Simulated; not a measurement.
# ZnSe: what the electron mass says about interband coupling

The calculation used an electronic-structure code, DFT r2SCAN, scalar-relativistic, plane waves, PAW.

Plane waves to 500 eV, a k mesh through Γ of 8×8×8 on the computed 2-atom cell and Gaussian smearing (0.02 eV); no spin polarisation.

Relaxed cell: F-43m, a = 5.666 Å, b = 5.666 Å, c = 5.666 Å, α = 90.00°, β = 90.00°, γ = 90.00°, 2 atoms in the primitive cell.

The direct gap at Γ is 1.867 eV, and at Γ the conduction band has a mass of 0.1244 mₑ and the lightest hole 0.1332 mₑ, both along x.

Use two-band k·p theory to get the Kane energy. As an exercise, what mass follows if the true gap is 1.5 times the computed one (semilocal functionals can miss by more, threefold or worse in zinc and cadmium oxides)?

Coupling to the valence top alone gives mₑ/m* = 1 + E_P/E_g, so E_P = E_g (mₑ/m* − 1) = 1.867 × (8.04 − 1) = 13.1 eV. The light hole is the mirror band, mₑ/mₗₕ = E_P/E_g − 1, and gives 15.9 eV; the spread shows what other bands add. Fits to experiment give about 15 to 31 eV for common tetrahedral semiconductors; the figure from the electron is a net one, lowered by higher conduction bands, and semilocal functionals tend to give less. With E_P fixed and E_g = 2.80 eV the mass becomes 0.176 mₑ: in this model the mass grows with the gap, in proportion where E_P ≫ E_g, which is why functionals that close gaps give light electrons. A correction that opens the gap also strengthens the coupling, so the true mass usually rises less. Remote bands and spin-orbit splitting are left out of the model.

Time and hardware: of two of the runs behind this (inputs of 2 atoms), the shorter took 7 s of wall time and the longer 36 s, on one thread of Arm Neoverse V1. For example: r2SCAN single point, 36 s. Launch command: `dft run input.yaml --threads 1 --pin off --max-ram 2560MiB --backend cpu --events-out ev --progress --plain --runs-dir out`. The hosts were shared with other jobs. The program was a development build.
